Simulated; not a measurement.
Density of states of Rb$_{2}$O

```cif
data_structure
_symmetry_space_group_name_H-M 'Fm-3m'
_symmetry_Int_Tables_number 225
_cell_length_a 6.7400
_cell_length_b 6.7400
_cell_length_c 6.7400
_cell_angle_alpha 90.000
_cell_angle_beta 90.000
_cell_angle_gamma 90.000
_cell_volume 306.18
loop_
_atom_site_label
_atom_site_type_symbol
_atom_site_symmetry_multiplicity
_atom_site_Wyckoff_symbol
_atom_site_fract_x
_atom_site_fract_y
_atom_site_fract_z
_atom_site_occupancy
Rb1 Rb 8 c 0.25000 0.75000 0.75000 1
O1 O 4 a 0.00000 0.00000 0.00000 1
```

The runs use the primitive cell with vectors (0.000, 3.370, 3.370), (3.370, 0.000, 3.370), (3.370, 3.370, 0.000) Å, to which the k mesh refers.

The cell is COD entry 9009067, as deposited and not checked against the literature; nothing was relaxed.

These are results of DFT, PBE, all-electron LAPW, scalar-relativistic, not measurements.

Sampling and basis: a Γ-centred 7×7×7 k mesh, Fermi–Dirac smearing of 0.03 eV, basis error target 1 meV/atom, no spin polarisation.

Task: Which of the resolved shells contributes most in the top eV of the valence band?

Result: O 2p, with 88 % of all states there; Rb 5s follows with 5 %.

Task: Tabulate the density of states.

Result: States per eV and cell, averaged over 0.6 eV, from -1.0 to 5.4 eV, with energies (bin centres) from the valence-band top; empty bins are left out. The partial columns, the largest 5 alone, are projections on Löwdin-orthogonalised atomic shells (those that the program's projection atoms carry: the occupied ones and, for some elements, an empty d or f shell; other empty shells have no column), summed over atoms of an element. Weights on diffuse s and p shells depend on that basis and aren't pure angular character.
| E (eV) | total | O 2p | Rb 5s | Rb 4p | O 2s | Rb 4s |
| --- | --- | --- | --- | --- | --- | --- |
| -0.8 | 2.07 | 1.68 | 0.23 | 0.02 | 0.01 | 0.02 |
| -0.2 | 7.93 | 7.17 | 0.29 | 0.12 | 0.00 | 0.01 |
| 1.6 | 0.01 | 0.00 | 0.01 | 0.00 | 0.00 | 0.00 |
| 2.2 | 0.14 | 0.01 | 0.08 | 0.00 | 0.01 | 0.01 |
| 2.8 | 1.36 | 0.09 | 0.41 | 0.02 | 0.03 | 0.03 |
| 3.4 | 1.83 | 0.16 | 0.77 | 0.04 | 0.02 | 0.02 |
| 4.0 | 0.01 | 0.00 | 0.00 | 0.00 | 0.00 | 0.00 |
| 4.6 | 1.13 | 0.02 | 0.17 | 0.01 | 0.01 | 0.00 |
| 5.2 | 2.63 | 0.10 | 0.72 | 0.01 | 0.02 | 0.01 |

Time and hardware: the run behind this (3 atoms in its input) took 11 s of wall time on one thread (processor not recorded). Launch command: `dft run input.yaml --threads 1 --pin off --max-ram 3072MiB --backend cpu --events-out ev --progress --plain --runs-dir out`. The program was a development build.
